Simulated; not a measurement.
# HgS (F-43m): notebook, part 2 of 2

Earlier steps stand in the parts before.

## 3. Single point, BHLYP, 23.54 Å³/atom (volume scaled by 0.94)

File input.yaml:

```yaml
crystal:
  lattice:
    - [0.0, 2.8661220162, 2.8661220162]
    - [2.8661220162, 0.0, 2.8661220162]
    - [2.8661220162, 2.8661220162, 0.0]
  atoms:
    - { symbol: Hg, position: [0.0, 0.0, 0.0] }
    - { symbol: S, position: [0.75, 0.75, 0.75] }
hamiltonian:
  xc: { name: BHLYP }
  pseudopotentials: { kind: paw }
kpoints:
  mp_grid: { grid: [4, 4, 4] }
scf:
  occupations: { method: fermi_dirac, width: 0.05 }
output:
  forces: true
  stress: true
  eigenvalues: true
  write_density: true
  write_potential: true
  elf: true
  volumetric_format: npy
```

Potentials or basis: built-in PAW.

Run with:

```bash
dft run input.yaml --threads 2 --pin off --max-ram 5632MiB --backend cpu --events-out ev --progress --plain --runs-dir out
```

Log:

```text
Warning: output.stress: scf.convergence.dr2_threshold = 1e-7 eV (the SCF's general default) is looser than the 2e-10 eV advised for a printed stress (1e-10 eV for each atom of the cell: 2). What an SCF threshold leaves in a stress goes as its square root, and in the free energy as the threshold itself, and one threshold admits the most on a small cell: of the crystals measured, under no hybrid functional and no lock of the moments, on runs that ended without the residual-converged pass, on stresses that held no estimate of that error, the worst erred by over 100 MPa in a component at 1e-7 eV an atom and by under 5 at 1e-10. Set scf.convergence.dr2_threshold to 2e-10 eV or tighter. The threshold is an SCF's pass mark: one that does not reach it within its budget of iterations ends unconverged, or closes short of it on a stop that the run arms, and scf.convergence.dr2_threshold's page says what that costs each kind of run
Warning: output.stress: scf.exx.energy_threshold = 1e-6 eV is looser than the 2e-8 eV advised for a stress under a hybrid functional (1e-8 eV for each atom of the cell: 2). Every SCF of the exchange loop can meet its threshold on dr2 while the loop round them stops early: no threshold on dr2 bounds what that leaves in the stress. Set scf.exx.energy_threshold to 2e-8 eV or tighter. The threshold is the loop's pass mark: a loop that does not reach it within its budget of cycles ends unconverged, and scf.exx.energy_threshold's page has the law
Warning: RAYON_NUM_THREADS=2 ignored (pool sized by the plan → 2); use --threads N
Engine: dft, aarch64-unknown-linux-gnu
Pseudopotentials: kind: paw
Pseudopotential: Hg, paw, valence charge 20, recommended cutoff 420 eV (normal), Hg.paw
Pseudopotential: S, paw, valence charge 6, recommended cutoff 420 eV (normal), S.paw
Functional definition: BHLYP
  parameter a = 0.5
  exchange = (1 - a)*b88_x + a*exact_x
  correlation = lyp_c
Crystal: 2 atoms, lattice volume = 47.088 Å³
Basis set: ecut = 420 eV, 941 PW (Γ), exchange–correlation on 60×60×60 points (8 copies of the dense FFT grid, shifted against one another)
Bands: 17, of which v1, the nominal top of the filled ones, is band 13 counted from 1 (12 counted from 0)
Symmetry: 24 space group operations
Space group: F-43m (ITA 216), of the structure as read, at distance tolerance 3.6e-5 Å
k-points: 8 of 64 (time reversal used)
Non-local potential: Hg, projectors of the file, l = 0: 3, l = 1: 2, l = 2: 2, l = 3: 1
Non-local potential: S, projectors of the file, l = 0: 2, l = 1: 2, l = 2: 2
PAW form: soft (Blöchl's): semilocal exchange-correlation on the pseudo side does not see the compensation charge
PAW frozen core: Hg, regenerated for the run's functional, and the local potential with it (the file was generated under x = pbe(κ = 0.804, μ = 0.2195149727645171), c = pbe(β = 0.06672455060314922))
PAW frozen core: S, regenerated for the run's functional, and the local potential with it (the file was generated under x = pbe(κ = 0.804, μ = 0.2195149727645171), c = pbe(β = 0.06672455060314922))
PAW one-centre angular grid: Hg, 590 points (default); XC on 64 Gauss nodes
PAW one-centre angular grid: S, 110 points (default); XC on 64 Gauss nodes
Initial density: superposition of atomic densities (neutral atoms: chi_scale 0, normalization atom), corrected by the library's trained network
Initial wavefunctions: pseudopotential atomic-orbital guess
Functional: x = b88, c = lyp, warm-up for x = 0.5 b88 + 0.5 exact, c = lyp
SCF iter   1: F=—  HF=-14747.356777 eV  |F-HF|=—  |Δ(HF+E_count)|=         —  Δρ=8.27e-3  dr2=3.21e-2  ethr=1.77e-3  ⟨swp⟩=8.0  Hψ=618  notcnv=0
preconditioner: auto → none  [insulator: Δε(μ)=1.427 eV  Ē_g=11.764 eV  σ=0.050 eV  W_gap=0.67  n_scr=14 (ndim 8)  ℏωp=23.0 eV  f_vac=0.101  D(μ)=0.42/eV (n_scr^D=0)]
SCF iter   2: F=—  HF=-14747.347799 eV  |F-HF|=—  |Δ(HF+E_count)|=   8.98e-3  Δρ=2.48e-3  dr2=5.14e-3  ethr=1.23e-4  ⟨swp⟩=3.2  Hψ=371  notcnv=0  defer=1
iter 3 solved again at ethr=1.17e-6 eV; its pass at ethr=1.98e-5 eV (dr2=3.05e-4 eV) is discarded
SCF iter   3: F=—  HF=-14747.346271 eV  |F-HF|=—  |Δ(HF+E_count)|=   1.53e-3  Δρ=1.09e-3  dr2=3.08e-4  ethr=1.17e-6  ⟨swp⟩=2.0  Hψ=544  notcnv=0
SCF iter   4: F=—  HF=-14747.346203 eV  |F-HF|=—  |Δ(HF+E_count)|=   6.74e-5  Δρ=1.73e-4  dr2=9.50e-6  ethr=1.17e-6  ⟨swp⟩=2.0  Hψ=241  notcnv=0
SCF iter   5: F=—  HF=-14747.346203 eV  |F-HF|=—  |Δ(HF+E_count)|=   2.47e-8  Δρ=4.50e-5  dr2=3.98e-7  ethr=3.65e-8  ⟨swp⟩=3.0  Hψ=314  notcnv=0
[... 27 lines left out ...]
SCF iter   1: F=—  HF=-14727.231629 eV  |F-HF|=—  |Δ(HF+E_count)|=         —  Δρ=3.99e-4  dr2=1.10e-4  ethr=2.59e-5  ⟨swp⟩=2.6  Hψ=278  notcnv=0
preconditioner: auto → none  [insulator: Δε(μ)=2.912 eV  Ē_g=16.994 eV  σ=0.050 eV  W_gap=1.00  n_scr=14 (ndim 8)  ℏωp=23.0 eV  f_vac=0.114  D(μ)=0.00/eV (n_scr^D=0)]
SCF iter   2: F=—  HF=-14727.231592 eV  |F-HF|=—  |Δ(HF+E_count)|=   3.71e-5  Δρ=5.68e-5  dr2=2.33e-5  ethr=3.14e-7  ⟨swp⟩=3.0  Hψ=293  notcnv=0
SCF iter   3: F=—  HF=-14727.231767 eV  |F-HF|=—  |Δ(HF+E_count)|=   1.75e-4  Δρ=6.42e-5  dr2=2.67e-6  ethr=2.66e-9  ⟨swp⟩=4.0  Hψ=452  notcnv=0
SCF iter   4: F=—  HF=-14727.231766 eV  |F-HF|=—  |Δ(HF+E_count)|=   6.21e-7  Δρ=9.56e-6  dr2=1.14e-6  ethr=2.66e-9  ⟨swp⟩=3.0  Hψ=311  notcnv=0
SCF iter   5: F=—  HF=-14727.231770 eV  |F-HF|=—  |Δ(HF+E_count)|=   4.44e-6  Δρ=1.63e-5  dr2=1.95e-7  ethr=7.90e-11  ⟨swp⟩=4.1  Hψ=496  notcnv=0
SCF iter   6: F=—  HF=-14727.231770 eV  |F-HF|=—  |Δ(HF+E_count)|=   4.04e-8  Δρ=1.58e-6  dr2=8.83e-8  ethr=7.90e-11  ⟨swp⟩=3.0  Hψ=305  notcnv=0
Mixer restart at iter 6: flushing history
SCF iter   7: F=—  HF=-14727.231771 eV  |F-HF|=—  |Δ(HF+E_count)|=   3.31e-7  Δρ=5.14e-6  dr2=1.96e-8  ethr=1.62e-12 (applied; sched 1.44e-12)  ⟨swp⟩=4.9  Hψ=494  notcnv=0
SCF iter   8: F=-14727.231771 eV  HF=-14727.231771 eV  |F-HF|=8.51e-10  |Δ(HF+E_count)|=   2.58e-8  Δρ=2.45e-6  dr2=1.92e-9  ethr=1.44e-12 (applied; sched 1.44e-12)  ⟨swp⟩=4.1  Hψ=427  notcnv=0
SCF 4 converged in 8 iterations: F = -14727.231771 eV  dr2 = 1.92e-9
  Residual-converged pass: ⟨swp⟩=1.5  Hψ=143  notcnv=0  max |occ|·‖R‖ = 2.4e-6 eV (tolerance 2.4e-6 eV)  dr2=1.92e-9  dr2_onsite=2.23e-10  max |Δocc| = 1.1e-25
hybrid outer 3: dexx = +4.254e-5 eV, tail = 1.40e-7 eV, Δε = 2.54e-2 eV (about 6.46e-4 eV left of the loop's levels)
Frozen-core exchange: fock
SCF iter   1: F=—  HF=-14727.231771 eV  |F-HF|=—  |Δ(HF+E_count)|=         —  Δρ=6.59e-6  dr2=1.03e-8  ethr=2.69e-9  ⟨swp⟩=3.6  Hψ=356  notcnv=0
preconditioner: auto → none  [insulator: Δε(μ)=2.915 eV  Ē_g=16.994 eV  σ=0.050 eV  W_gap=1.00  n_scr=14 (ndim 8)  ℏωp=23.0 eV  f_vac=0.114  D(μ)=0.00/eV (n_scr^D=0)]
SCF iter   2: F=-14727.231771 eV  HF=-14727.231771 eV  |F-HF|=9.40e-10  |Δ(HF+E_count)|=   1.10e-9  Δρ=3.09e-6  dr2=1.47e-9  ethr=3.74e-11  ⟨swp⟩=3.0  Hψ=292  notcnv=0
SCF 5 converged in 2 iterations: F = -14727.231771 eV  dr2 = 1.47e-9
  Residual-converged pass: ⟨swp⟩=2.0  Hψ=239  notcnv=0  max |occ|·‖R‖ = 2.4e-6 eV (tolerance 2.4e-6 eV)  dr2=1.48e-9  dr2_onsite=8.13e-11  max |Δocc| = 1.1e-22
hybrid outer 4: dexx = +5.724e-9 eV, tail = 3.42e-9 eV, Δε = 2.57e-4 eV (about 5.34e-5 eV left of the loop's levels), ΔF = 5.09e-17 eV/Å (tail 3.50e-17)
hybrid SCF converged: 4 outer / 19 inner (+7 warm-up), last move |dexx| = 5.72e-9 eV, tail = 3.42e-9 eV
Stability not checked: this state was not tested for a lower state beside it, because the functional holds exact exchange (a hybrid, or Hartree-Fock), whose exchange loop this test does not read (fock_operator; see scf.lower_state_search)
Free energy (F): -14727.231771 eV
Frozen-core exchange: fock
Harris-Foulkes:  -14727.231771 eV  (|F-HF|=9.40e-10)
Internal energy: -14727.231771 eV  (E = F + TS)
E sigma→0 (E₀):  -14727.231771 eV
Fermi energy:    9.339133 eV
--- Per-component energies (eV) ---
  E_band       = -599.748579
  E_kinetic    = 712.671541
  E_local      = -3341.923013  (includes V_loc(G=0)·N_el)
  E_nonlocal   = 103.723887
  E_hartree    = 1428.150228
  E_xc         = -167.307035
  E_vxc        = -182.913233  (∫ρ·V_xc dr)
  E_exx        = -200.749408  (= α·E_x^exact, valence–valence)
  E_paw        = -10505.636004  (= ΣΔE_a)
  E_vpaw       = -346.109158  (= ΣTr[D̂ρ^β])
  E_aug_tail   = 0.000928  (compensation charges beyond the density's cutoff)
  E_ewald      = -2752.526904
  E_core_change = -3.635991  (= ΣΔE_core)
  E_smearing   = -0.000000  (= −TS)
  E_closure    = 0.000001  (closes the sum)
  Σ components = -14727.231771   (vs F -14727.231771, Δ=0.00e0)
--- Forces (eV/Å), atoms counted from 1 ---
  atom   1  Hg    -0.00000000    -0.00000000     0.00000000
  atom   2  S      0.00000000     0.00000000     0.00000000
  max |Σ_I F_I| component: 1.69e-16 eV/Å
--- Stress (GPa, compression-positive) ---
       10.235946       0.000000      -0.000000
        0.000000      10.235946       0.000000
       -0.000000       0.000000      10.235946
  P = ⅓ Tr σ = 10.2359 GPa (102.359 kbar)
--- Band table (eV; the first three rows and the last of 8) ---
  k-point 0: bands = ["-115.9265", "-61.8833", "-61.8833", "-61.8833", "-8.5693", "-1.6984", "-1.6984", "-1.6984", "-0.6114", "-0.6114", "7.8542", "7.8542", "7.8542", "10.7691", "17.4306", "17.4306", "17.4306"]
  k-point 1: bands = ["-115.9263", "-61.8832", "-61.8832", "-61.8826", "-8.2237", "-1.5528", "-1.5528", "-1.4004", "-0.6074", "-0.6074", "4.3488", "7.1895", "7.1895", "12.7110", "17.0531", "18.1539", "18.1539"]
  k-point 2: bands = ["-115.9263", "-61.8830", "-61.8830", "-61.8825", "-7.8628", "-1.4458", "-1.4458", "-0.5361", "-0.5361", "-0.0714", "1.0280", "6.5578", "6.5578", "12.9433", "18.2855", "18.2855", "18.7404"]
  k-point 7: bands = ["-115.9264", "-61.8837", "-61.8826", "-61.8816", "-7.6338", "-1.2544", "-1.1297", "-0.7000", "-0.6906", "0.4027", "1.5344", "4.2355", "4.7751", "15.8246", "16.5450", "18.4380", "19.2359"]
```

It took 9 s on 2 threads of Arm Neoverse V2, shared host; peak memory 0.63 GiB.

Results:

* Free energy: -14727.2318 eV
* Pressure: 10.2 GPa
* Band gap on the k mesh: 2.91 eV, direct

Caveat: the k mesh is coarse (spacing up to 0.47 Å⁻¹), so the values aren't converged, least of all with exact exchange; spin-orbit coupling is left out, which moves the levels of the heavy elements; the PAW data sets come from PBE, with cores solved anew for the run's functional, which leaves a small shift of forces and pressure; the thresholds are loose for stress.

## 4. Single point, BHLYP, 24.05 Å³/atom (volume scaled by 0.96)

input.yaml, as its differences from that of step 3:

```diff
@@ -2,5 +2,5 @@
   lattice:
-    - [0.0, 2.8661220162, 2.8661220162]
-    - [2.8661220162, 0.0, 2.8661220162]
-    - [2.8661220162, 2.8661220162, 0.0]
+    - [0.0, 2.8863066391, 2.8863066391]
+    - [2.8863066391, 0.0, 2.8863066391]
+    - [2.8863066391, 2.8863066391, 0.0]
   atoms:
```

Run with:

```bash
dft run input.yaml --threads 2 --pin off --max-ram 5632MiB --backend cpu --events-out ev --progress --plain --runs-dir out
```

It took 10 s on 2 threads of Arm Neoverse V2, shared host; peak memory 0.63 GiB.

Results (log left out):

* Free energy: -14727.2892 eV
* Pressure: 8.1 GPa
* Band gap on the k mesh: 2.87 eV, direct

Caveat: the k mesh is coarse (spacing up to 0.47 Å⁻¹), so the values aren't converged, least of all with exact exchange; spin-orbit coupling is left out, which moves the levels of the heavy elements; the PAW data sets come from PBE, with cores solved anew for the run's functional, which leaves a small shift of forces and pressure; the thresholds are loose for stress.

## 5. Single point, BHLYP, 24.55 Å³/atom (volume scaled by 0.98)

File input.yaml:

```yaml
crystal:
  lattice:
    - [0.0, 2.9062128311, 2.9062128311]
    - [2.9062128311, 0.0, 2.9062128311]
    - [2.9062128311, 2.9062128311, 0.0]
  atoms:
    - { symbol: Hg, position: [0.0, 0.0, 0.0] }
    - { symbol: S, position: [0.75, 0.75, 0.75] }
hamiltonian:
  xc: { name: BHLYP }
  pseudopotentials: { kind: paw }
kpoints:
  mp_grid: { grid: [4, 4, 4] }
scf:
  occupations: { method: fermi_dirac, width: 0.05 }
output:
  forces: true
  stress: true
  eigenvalues: true
```

Run with:

```bash
dft run input.yaml --threads 2 --pin off --max-ram 5632MiB --backend cpu --events-out ev --progress --plain --runs-dir out
```

It took 10 s on 2 threads of Arm Neoverse V2, shared host; peak memory 0.64 GiB.

It converged, with:

| Quantity | Value |
| --- | --- |
| Free energy | -14727.3343 eV |
| Pressure | 6.3 GPa |
| Band gap on the k mesh | 2.83 eV, direct |

Caveat: the k mesh is coarse (spacing up to 0.47 Å⁻¹), so the values aren't converged, least of all with exact exchange; spin-orbit coupling is left out, which moves the levels of the heavy elements; the PAW data sets come from PBE, with cores solved anew for the run's functional, which leaves a small shift of forces and pressure; the thresholds are loose for stress.

## 6. Single point, BHLYP, 25.05 Å³/atom

input.yaml, as its differences from that of step 5:

```diff
@@ -2,5 +2,5 @@
   lattice:
-    - [0.0, 2.9062128311, 2.9062128311]
-    - [2.9062128311, 0.0, 2.9062128311]
-    - [2.9062128311, 2.9062128311, 0.0]
+    - [0.0, 2.92585, 2.92585]
+    - [2.92585, 0.0, 2.92585]
+    - [2.92585, 2.92585, 0.0]
   atoms:
```

Potentials or basis: built-in PAW.

Run with:

```bash
dft run input.yaml --threads 2 --pin off --max-ram 5632MiB --backend cpu --events-out ev --progress --plain --runs-dir out
```

It took 11 s on 2 threads of Arm Neoverse V2, shared host; peak memory 0.63 GiB.

Results (log left out):

```yaml
Free_energy: -14727.3681 eV
Pressure: 4.6 GPa
Band_gap_on_the_k_mesh: 2.78 eV, direct
```

Caveat: the k mesh is coarse (spacing up to 0.46 Å⁻¹), so the values aren't converged, least of all with exact exchange; spin-orbit coupling is left out, which moves the levels of the heavy elements; the PAW data sets come from PBE, with cores solved anew for the run's functional, which leaves a small shift of forces and pressure; the thresholds are loose for stress.

## 7. Single point, BHLYP, 25.55 Å³/atom (volume scaled by 1.02)

input.yaml, as its differences from that of step 6:

```diff
@@ -2,5 +2,5 @@
   lattice:
-    - [0.0, 2.92585, 2.92585]
-    - [2.92585, 0.0, 2.92585]
-    - [2.92585, 2.92585, 0.0]
+    - [0.0, 2.9452270548, 2.9452270548]
+    - [2.9452270548, 0.0, 2.9452270548]
+    - [2.9452270548, 2.9452270548, 0.0]
   atoms:
```

Run with:

```bash
dft run input.yaml --threads 2 --pin off --max-ram 5632MiB --backend cpu --events-out ev --progress --plain --runs-dir out
```

It took 9.1 s on 2 threads of Arm Neoverse V2, shared host; peak memory 0.63 GiB.

Results (log left out):

```yaml
Free_energy: -14727.3920 eV
Pressure: 3.1 GPa
Band_gap_on_the_k_mesh: 2.74 eV, direct
```

Caveat: the k mesh is coarse (spacing up to 0.46 Å⁻¹), so the values aren't converged, least of all with exact exchange; spin-orbit coupling is left out, which moves the levels of the heavy elements; the PAW data sets come from PBE, with cores solved anew for the run's functional, which leaves a small shift of forces and pressure; the thresholds are loose for stress.

## 8. Single point, BHLYP, 26.05 Å³/atom (volume scaled by 1.04)

input.yaml, as its differences from that of step 7:

```diff
@@ -2,5 +2,5 @@
   lattice:
-    - [0.0, 2.9452270548, 2.9452270548]
-    - [2.9452270548, 0.0, 2.9452270548]
-    - [2.9452270548, 2.9452270548, 0.0]
+    - [0.0, 2.9643524417, 2.9643524417]
+    - [2.9643524417, 0.0, 2.9643524417]
+    - [2.9643524417, 2.9643524417, 0.0]
   atoms:
@@ -19 +19,5 @@
   eigenvalues: true
+  write_density: true
+  write_potential: true
+  elf: true
+  volumetric_format: npy
```

Run with:

```bash
dft run input.yaml --threads 2 --pin off --max-ram 5632MiB --backend cpu --events-out ev --progress --plain --runs-dir out
```

Run time: 9.5 s. Hardware: 2 threads of Arm Neoverse V2, shared host; peak memory 0.64 GiB.

It converged, with:

| Quantity | Value |
| --- | --- |
| Free energy | -14727.4066 eV |
| Pressure | 1.7 GPa |
| Band gap on the k mesh | 2.69 eV, direct |

Caveat: the k mesh is coarse (spacing up to 0.46 Å⁻¹), so the values aren't converged, least of all with exact exchange; spin-orbit coupling is left out, which moves the levels of the heavy elements; the PAW data sets come from PBE, with cores solved anew for the run's functional, which leaves a small shift of forces and pressure; the thresholds are loose for stress.

## 9. Single point, BHLYP, 26.55 Å³/atom (volume scaled by 1.06)

File input.yaml:

```yaml
crystal:
  lattice:
    - [0.0, 2.9832341765, 2.9832341765]
    - [2.9832341765, 0.0, 2.9832341765]
    - [2.9832341765, 2.9832341765, 0.0]
  atoms:
    - { symbol: Hg, position: [0.0, 0.0, 0.0] }
    - { symbol: S, position: [0.75, 0.75, 0.75] }
hamiltonian:
  xc: { name: BHLYP }
  pseudopotentials: { kind: paw }
kpoints:
  mp_grid: { grid: [4, 4, 4] }
scf:
  occupations: { method: fermi_dirac, width: 0.05 }
output:
  forces: true
  stress: true
  eigenvalues: true
```

Potentials or basis: built-in PAW.

Run with:

```bash
dft run input.yaml --threads 2 --pin off --max-ram 5632MiB --backend cpu --events-out ev --progress --plain --runs-dir out
```

Run time: 9.6 s. Hardware: 2 threads of Arm Neoverse V2, shared host; peak memory 0.64 GiB.

Results (log left out):

- Free energy: -14727.4134 eV
- Pressure: 0.4 GPa
- Band gap on the k mesh: 2.64 eV, direct

Caveat: the k mesh is coarse (spacing up to 0.46 Å⁻¹), so the values aren't converged, least of all with exact exchange; spin-orbit coupling is left out, which moves the levels of the heavy elements; the PAW data sets come from PBE, with cores solved anew for the run's functional, which leaves a small shift of forces and pressure; the thresholds are loose for stress.

## 10. Equation of state, BHLYP

Potentials or basis: built-in PAW.

No new run: the results of the series are fitted here.

Results:

* Equilibrium volume: 26.75 Å³/atom (rough: see the caveat)
* Bulk modulus: 60 GPa (rough)

Energy against volume, from the lowest point:
| volume (Å³/atom) | energy (meV/atom) |
| --- | --- |
| 23.544 | 90.80 |
| 24.045 | 62.10 |
| 24.546 | 39.51 |
| 25.047 | 22.66 |
| 25.548 | 10.66 |
| 26.049 | 3.41 |
| 26.550 | 0.00 |

Caveat: the k mesh is coarse (spacing up to 0.46 Å⁻¹), so the values aren't converged, least of all with exact exchange; the potentials were made for another functional, which shifts forces and pressure; the minimum lies near or beyond the end of the volumes run. Spin-orbit coupling is left out, which matters for the levels of Hg.
